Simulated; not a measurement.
B vacancy in GdNi2B2C, calculated

Computed with a plane-wave PAW code (scalar-relativistic, PAW set soft_2): PBE, collinear spin, 420 eV cutoff, k-mesh 5×5×5.

The relaxed host crystal (no gap at this level of theory):

```
B C Gd Ni
1.0
    -1.79189    1.79189    5.15533
     1.79189   -1.79189    5.15533
     1.79189    1.79189   -5.15533
B C Gd Ni
2 1 1 2
Direct
  0.35489 0.35489 0.00000
  0.64511 0.64511 0.00000
  0.50000 0.50000 0.00000
  0.00000 0.00000 0.00000
  0.75000 0.25000 0.50000
  0.25000 0.75000 0.50000
```

Supercell of 18 atoms, rows of the matrix [[1,1,2],[0,0,1],[2,-1,1]] times the cell vectors; B vacancy at (0.355, 0.355, 0.000) in fractions of the cell above. Atoms are relaxed at the host's cell, from a start shaken by 0.05 Å near the defect. The cell loses 1 of its 6 B, so this is a heavily defective crystal.

Distances from the empty B site (Å), by shell of the perfect crystal:

| shell | perfect crystal | relaxed, charge 0 |
| --- | --- | --- |
| 1 C | 1.50 | 1.33 |
| 4 Ni | 2.09 | 2.09 |

| charge | moment of the cell (μB) | gap of the cell on the mesh (eV) |
| --- | --- | --- |
| 0 | 21.02 | 0.00 |

At charge 0 the unpaired electrons sit on atoms with moments (μB): 3 Gd of 6.85.

Formation energy of the neutral defect: 2.35 eV, taking atoms from and to the elements' standard states (no corrections for gases), so it belongs to those chemical potentials alone.

Caveats: Gd without a U keeps its half-filled shell, but its 4f levels lie too near the Fermi level; open f or d shells may hold a state above the lowest; small supercell, so energies and levels can be off by tenths of an eV; one random start near the defect, so other minima are possible.

Wall time of the runs, where recorded: PBE single point (18 atoms), 17 s; PBE cell relaxation (6 atoms), 35 s; PBE relaxation (17 atoms), 5 min. They ran on 8 threads of Intel Xeon 6975P-C (Granite Rapids). Launch command: `dft run input.yaml --threads 8 --pin off --max-ram 14336MiB --backend cpu --events-out ev --progress --plain --runs-dir out`. The times give a sense of scale, and aren't a controlled comparison. The machines were shared, so the times are rough. The program was a development build.
